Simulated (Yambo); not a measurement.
# AlAs (F-43m) in Yambo: a series of runs, part 3 of 3

Yambo 5.3.0.

### Step 5. G0W0 quasiparticle levels, PBE

g0w00.in reads:

```
gw0
dyson
el_el_corr
rim_cut
HF_and_locXC
ppa
em1d
RandQpts= 1000000
RandGvec= 50 RL
EXXRLvcs= 84 Ry
VXCRLvcs= 84 Ry
Chimod= "HARTREE"
% BndsRnXp
 1 | 159 |
%
NGsBlkXp= 6 Ry
% LongDrXp
 1 | 1 | 1 |
%
PPAPntXp= 27.21138 eV
% GbndRnge
 1 | 159 |
%
GTermKind= "BG"
DysSolver= "n"
ExtendOut
% QPkrange
 1 | 1 | 8 | 11 |
 7 | 7 | 8 | 11 |
%
```

scf.in reads:

```
&CONTROL
  calculation = 'scf'
  prefix = 'pwscf'
  outdir = './tmp'
  pseudo_dir = './pseudo'
/
&SYSTEM
  ibrav = 0
  nat = 2
  ntyp = 2
  ecutwfc = 84
  nbnd = 15
  occupations = 'smearing'
  smearing = 'fd'
  degauss = 0.00367493
  force_symmorphic = .true.
/
&ELECTRONS
  conv_thr = 4d-10
  electron_maxstep = 120
  mixing_beta = 0.5
/
ATOMIC_SPECIES
As    74.9216 As.upf
Al    26.9815 Al.upf
CELL_PARAMETERS angstrom
   0.0000000000    2.8304000000    2.8304000000
   2.8304000000    0.0000000000    2.8304000000
   2.8304000000    2.8304000000    0.0000000000
ATOMIC_POSITIONS crystal
As     0.7500000000    0.7500000000    0.7500000000
Al     0.0000000000    0.0000000000    0.0000000000
K_POINTS automatic
8 8 8 0 0 0
```

nscf.in reads:

```
&CONTROL
  calculation = 'nscf'
  prefix = 'pwscf'
  outdir = './tmp'
  pseudo_dir = './pseudo'
/
&SYSTEM
  ibrav = 0
  nat = 2
  ntyp = 2
  ecutwfc = 84
  nbnd = 159
  occupations = 'fixed'
  force_symmorphic = .true.
/
&ELECTRONS
  conv_thr = 1d-08
  diago_full_acc = .true.
  diago_thr_init = 1d-06
/
ATOMIC_SPECIES
As    74.9216 As.upf
Al    26.9815 Al.upf
CELL_PARAMETERS angstrom
   0.0000000000    2.8304000000    2.8304000000
   2.8304000000    0.0000000000    2.8304000000
   2.8304000000    2.8304000000    0.0000000000
ATOMIC_POSITIONS crystal
As     0.7500000000    0.7500000000    0.7500000000
Al     0.0000000000    0.0000000000    0.0000000000
K_POINTS automatic
4 4 4 0 0 0
```

Potentials or basis: PseudoDojo 0.5 SR PBE standard.

On the command line:

```sh
$ OMP_NUM_THREADS=1 pw.x -in scf.in > scf.out
$ OMP_NUM_THREADS=1 pw.x -in nscf.in > nscf.out
$ cd tmp/pwscf.save; p2y; mv SAVE ../..; cd ../..
$ OMP_NUM_THREADS=1 yambo
$ OMP_NUM_THREADS=1 yambo -F g0w00.in -J g0w00 -C g0w00_out
```

Yambo's report:

```text
[... sections 02.01 to 02.04 as in the set-up run ...]

  [02.05] Energies & Occupations
  ==============================

  [X] === General ===
  [X] Electronic Temperature                        :  0.000000  0.000000 [eV K]
  [X] Bosonic    Temperature                        :  0.000000  0.000000 [eV K]
  [X] Finite Temperature mode                       : no
  [X] El. density                                   :  0.39692E+24 [cm-3]
  [X] Fermi Level                                   :  6.500297 [eV]

  [X] === Gaps and Widths ===
  [X] Conduction Band Min                           :  1.439345 [eV]
  [X] Valence Band Max                              :  0.000000 [eV]
  [X] Filled Bands                                  :   9
  [X] Empty Bands                                   :   10  159
  [X] Direct Gap                                    :  2.045945 [eV]
  [X] Direct Gap localized at k                     :  1
  [X] Indirect Gap                                  :  1.439345 [eV]
[... 260 lines left out ...]
   PPA imaginary Energy                             :  27.21138 ev
   RIM G`s                                          :   51
   RIM random pts                                   :  1000000
   dS/dw steps                                      :  2
   dS/dw step                                       :  0.100000 ev
   X G`s                                            :   89 used
   X G`s                                            :   89 disk
   X bands                                          :    1  159
   X poles                                          :  100.0000 o/o
   X e/h E range                                    : -1.000000 -1.000000 ev
   X Hxc Kernel                                     : HARTREE
   X BZ energy Double Grid                          : no
   X Optical Averaged directions                    : none
   Sc/G bands                                       :    1  159
   Sc/G damping                                     :  0.100000 ev
   Sc bands terminator                              : yes
   Sc terminator kind                               : BG
   Sc Terminator pole                               :  40.81708
   Sx RL components                                 :   4015

   QP @ state[ 1 ] K range                          :  1  1
   QP @ state[ 1 ] b range                          :   8  11
   QP @ state[ 2 ] K range                          :   7   7
   QP @ state[ 2 ] b range                          :   8  11
   GF energies kind                                 : Perdew, Burke & Ernzerhof(X)+Perdew, Burke & Ernzerhof(C)
   GF WF`s kind                                     : Perdew, Burke & Ernzerhof(X)+Perdew, Burke & Ernzerhof(C)
   Xs energies kind                                 : Perdew, Burke & Ernzerhof(X)+Perdew, Burke & Ernzerhof(C)
   Xs WF`s kind                                     : Perdew, Burke & Ernzerhof(X)+Perdew, Burke & Ernzerhof(C)
```

r_setup:

```text
[02] CORE Variables Setup
 =========================

  [02.01] Unit cells
  ==================

  Cell kind             :  FCC
  Atoms in the cell     :  As  Al
  number of As atoms    :  1
  number of Al atoms    :  1

[... 248 lines left out ...]
  =================

   [03.01.01] Sigma indexes
   ========================

   [WR./SAVE//ndb.kindx]-----------------------------------------------------------
    Fragmentation                                    : no
    Polarization last K ( bz)                        :   64
    Polarization last K (ibz)                        :   8
    QP states                                        :   1   8
    X grid is uniform                                : yes
    Grids (string)                                   :  X S
    Grids (int-vector)                               :  1  0  0  1
```

o-g0w00.qp:

```text
# GW solver                                       : Newton
# GW approximation                                : PPA
# PPA imaginary Energy                            :   27.2113800    [ev]
[... 39 lines left out ...]
         7                 10                 1.439345           1.552783           0.113437          -8.567321          -4.669335          -3.757002          -3.784548          -6.600293           0.804790          -0.001467          -13.62056           48.32487
         7                 11                 2.303601           2.405209           0.101607          -9.068692          -5.165386          -3.776591          -3.801699          -6.715864           0.802048          -0.001468          -13.56232           48.53240
#
```

Wall time 4.3 min (1 thread of Arm Neoverse V2, shared host); peak memory 0.52 GiB.

What came out:

```
Band gap on the k mesh, mean-field level          : 1.44 eV, indirect (least direct gap 2.05 eV)
Quasiparticle gap                                 : 2.76 eV
Least direct quasiparticle gap                    : 3.27 eV
Quasiparticle gap at Γ                            : 3.27 eV
Band gap of the same states before the correction : 1.44 eV
```

Quasiparticle terms (eV):
| k point | band | Kohn-Sham level | Vxc | Σx | Σc | Z | result |
| --- | --- | --- | --- | --- | --- | --- | --- |
| (0.000, 0.000, 0.000) | 8 | 0.00 | -12.36 | -15.25 | 1.35 | 0.79 | -1.21 |
| (0.000, 0.000, 0.000) | 9 | 0.00 | -12.36 | -15.25 | 1.35 | 0.79 | -1.21 |
| (0.000, 0.000, 0.000) | 10 | 2.05 | -11.60 | -7.68 | -3.90 | 0.80 | 2.07 |
| (0.000, 0.000, 0.000) | 11 | 4.30 | -9.24 | -4.94 | -4.36 | 0.79 | 4.25 |
| (0.000, -0.500, -0.500) | 8 | -2.17 | -11.10 | -14.61 | 1.91 | 0.78 | -3.41 |
| (0.000, -0.500, -0.500) | 9 | -2.17 | -11.10 | -14.61 | 1.90 | 0.78 | -3.42 |
| (0.000, -0.500, -0.500) | 10 | 1.44 | -8.57 | -4.67 | -3.76 | 0.80 | 1.55 |
| (0.000, -0.500, -0.500) | 11 | 2.30 | -9.07 | -5.17 | -3.78 | 0.80 | 2.41 |

Caveat: the k mesh is coarse (spacing up to 0.48 Å⁻¹), so the values aren't converged; the potentials hold a filled d shell without the s and p states of that shell, which can shift GW gaps by tenths of an eV, either way; this version prints the column dSc/dw multiplied by 27.2; the terminator is approximate in this version, by hundredths of an eV. A k mesh can miss the band edges.

### Step 6. Optical spectrum, PBE

optics1.in reads:

```
optics
chi
Chimod= "HARTREE"
% BndsRnXd
 1 | 34 |
%
NGsBlkXd= 3 Ry
% LongDrXd
 1 | 0 | 0 |
%
% QpntsRXd
 1 | 1 |
%
% EnRngeXd
 0 | 20 | eV
%
% DmRngeXd
 0.1 | 0.1 | eV
%
ETStpsXd= 200
```

scf.in is that of step 5.

nscf.in is that of step 5.

Potentials or basis: PseudoDojo 0.5 SR PBE standard.

On the command line:

```sh
$ OMP_NUM_THREADS=1 pw.x -in scf.in > scf.out
$ OMP_NUM_THREADS=1 pw.x -in nscf.in > nscf.out
$ cd tmp/pwscf.save; p2y; mv SAVE ../..; cd ../..
$ OMP_NUM_THREADS=1 yambo
$ OMP_NUM_THREADS=1 yambo -F optics1.in -J optics1 -C optics1_out
```

Yambo's report:

```text
[... sections 02.01 to 02.04 as in the set-up run ...]

  [02.05] Energies & Occupations
  ==============================

  [X] === General ===
  [X] Electronic Temperature                        :  0.000000  0.000000 [eV K]
  [X] Bosonic    Temperature                        :  0.000000  0.000000 [eV K]
  [X] Finite Temperature mode                       : no
  [X] El. density                                   :  0.39692E+24 [cm-3]
  [X] Fermi Level                                   :  6.500297 [eV]

  [X] === Gaps and Widths ===
  [X] Conduction Band Min                           :  1.439345 [eV]
  [X] Valence Band Max                              :  0.000000 [eV]
  [X] Filled Bands                                  :   9
  [X] Empty Bands                                   :   10  159
  [X] Direct Gap                                    :  2.045945 [eV]
  [X] Direct Gap localized at k                     :  1
  [X] Indirect Gap                                  :  1.439345 [eV]
  [X] Indirect Gap between kpts                     :   1   7
  [X] Last valence band width                       :  2.820845 [eV]
  [X] 1st conduction band width                     :  2.892199 [eV]

 [03] Transferred momenta grid and indexing
 ==========================================

 IBZ Q-points                                      :   8
 BZ  Q-points                                      :   64

 K/Q-points units:
 rlu = crystal or reduced units; cc = cartesian coordinates; iku = interal k-units

 Q [1]          [rlu]:  0.000000  0.000000  0.000000
 Q [2]          [rlu]:  0.81056E-17  0.81056E-17  0.25000
 Q [3]          [rlu]: -0.16211E-16 -0.16211E-16 -0.50000
 Q [4]          [rlu]: -0.97223E-17  0.25000      0.25000
 Q [5]          [rlu]:  0.15221E-16  0.25000      0.50000
 Q [6]          [rlu]: -0.71722E-16  0.25000     -0.25000
 Q [7]          [rlu]:  0.19445E-16 -0.50000     -0.50000
 Q [8]          [rlu]:  0.250000 -0.500000 -0.250000

 [WARNING] [Xd] User bands 1-34 break level degeneracy

 [04] Dipoles
 ============

  [04.01] Setup: observables and procedures
  =========================================

  [WF-Oscillators/G space/Transverse up loader] Normalization (few states)  min/max  :  0.15148E-16   1.0000

  [WR./optics1//ndb.dipoles]------------------------------------------------------
   Brillouin Zone Q/K grids (IBZ/BZ)                :    8   64    8   64
   RL vectors                                       :   4909 [WF]
   Fragmentation                                    : yes
   Electronic Temperature                           :  0.000000 [K]
   Bosonic    Temperature                           :  0.000000 [K]
   DIP band range                                   :    1   34
   DIP band range limits                            :   9  10
   DIP e/h energy range                             : -1.000000 -1.000000 [eV]
   RL vectors in the sum                            :   4909
   [r,Vnl] included                                 : yes
   Bands ordered                                    : yes
   Direct v evaluation                              : no
   Approach used                                    : G-space v
   Dipoles computed                                 : R V P [G-space]
   Wavefunctions                                    : Perdew, Burke & Ernzerhof(X)+Perdew, Burke & Ernzerhof(C)

  [WARNING] [r,Vnl^pseudo] included in position and velocity dipoles.

  [WARNING] In case H contains other non local terms, these are neglected

 [05] Optics
 ===========

 [X-CG] R(p) Tot o/o(of R):   1121  14400    100
```

o-optics1.eps_q1_inv_rpa_dyson:

```text
# Absorption @ Q(1):   1.00000000      0.00000000      0.00000000    [q->0 direction]
#
# [ X ] Hartree size                              :   51
# [GEN] GF Energies                               : Perdew, Burke & Ernzerhof(X)+Perdew, Burke & Ernzerhof(C)
# [GEN] Green`s Function                          : T-ordered
#
# [GEN] Gauge                                     : Length
# [GEN] [r,Vnl] included                          : yes
#
#    E[1] [eV]          Im(eps)            Re(eps)            Im(eps_o)          Re(eps_o)
#
        0.000000           0.362594           14.24414           0.426909           15.88326
        0.100503           0.363857           14.25615           0.428358           15.89695
        0.201005           0.367686           14.29238           0.432752           15.93826
        0.301508           0.374204           14.35343           0.440231           16.00784
        0.402010           0.383633           14.44030           0.451045           16.10688
        0.502513           0.396304           14.55451           0.465574           16.23707
[... 192 lines left out ...]
        19.89950           0.150244           0.256734           0.094687           0.248912
        20.00000           0.124914           0.287667           0.095140           0.276224
#
```

Wall time 80 s (1 thread of Arm Neoverse V2, shared host); peak memory 0.3 GiB.

Results:

| Quantity | Value |
| --- | --- |
| Band gap on the k mesh, mean-field level | 1.44 eV, indirect (least direct gap 2.05 eV) |
| Electronic dielectric constant along the field | 14.24 |
| Electronic dielectric constant along the field, independent particles | 15.88 |

Dielectric function (along the field direction of the input):
```tsv
energy (eV)	real part	imaginary part
0.30	14.35	0.37
0.80	15.09	0.46
1.31	16.93	0.75
1.81	22.67	3.14
2.31	14.93	3.86
2.81	34.20	10.19
3.32	-7.24	14.08
3.82	16.93	10.49
4.32	-4.79	63.97
4.82	-12.05	5.43
5.33	-0.03	9.91
5.83	-13.56	4.43
6.33	-6.44	1.62
6.83	-4.03	4.54
7.34	-2.75	0.78
7.84	-0.57	1.89
8.34	-0.56	1.22
8.84	0.48	4.48
9.35	-4.82	3.94
9.85	-3.57	2.27
10.35	-2.51	1.64
10.85	-2.30	0.73
11.36	-1.11	0.53
11.86	-1.64	0.66
12.36	-1.19	0.48
12.86	-0.56	0.39
13.37	-1.10	0.38
13.87	-0.52	0.18
14.37	-0.29	0.11
14.87	-0.06	0.54
15.38	-0.07	0.22
15.88	-0.10	0.25
16.38	-0.01	0.18
16.88	0.12	0.26
17.39	-0.05	0.42
17.89	0.20	0.15
18.39	0.22	0.39
18.89	0.21	0.36
19.40	0.08	0.14
20.00	0.29	0.12
```

Caveat: the k mesh is coarse (spacing up to 0.48 Å⁻¹), so the values aren't converged; spectra need much finer meshes, so this one isn't converged; these spectra lack excitons. PBE gaps usually lie below the measured ones, often by a third to a half.

### Step 7. Summary

| task | potentials or basis | cutoff (eV) | random integration of the Coulomb term | direction of the field or of q to 0 | states corrected | frequency dependence of W | terminator of the band sum in the self-energy | gap on the mesh (eV) |
| --- | --- | --- | --- | --- | --- | --- | --- | --- |
| G0W0 quasiparticle levels | SPMS 1.0 PBE | 952 | yes | x + y + z | Γ and the k points of the band edges | plasmon pole | Bruneval-Gonze | - |
| optical spectrum | SPMS 1.0 PBE | 952 | - | x | - | - | - | 1.44 |
| optical spectrum by the Bethe-Salpeter equation | SPMS 1.0 PBE | 952 | yes | x | - | - | - | - |
| G0W0 quasiparticle levels | PseudoDojo 0.5 SR PBE standard | 1143 | yes | x + y + z | Γ and the k points of the band edges | plasmon pole | Bruneval-Gonze | - |
| optical spectrum | PseudoDojo 0.5 SR PBE standard | 1143 | - | x | - | - | - | 1.44 |

Alike in all rows: level PBE; no spin polarisation; cell as given; k mesh 4 × 4 × 4; smearing fixed; the mesh is coarse, so values aren't converged.

Caveats: all runs use coarse meshes; spectra need much finer meshes, so this one isn't converged (some runs); the potentials hold a filled d shell without the s and p states of that shell, which can shift GW gaps by tenths of an eV, either way (some runs); this version prints the column dSc/dw multiplied by 27.2 (some runs); the terminator is approximate in this version, by hundredths of an eV (some runs); these spectra lack excitons (some runs); the scissor is the correction of the direct gap in an earlier G0W0 run on the same states (some runs); exciton energies and binding change strongly with the k mesh and aren't converged on this one (some runs).

Total energies depend on the potentials used, so only differences within one code and one set of settings carry meaning.
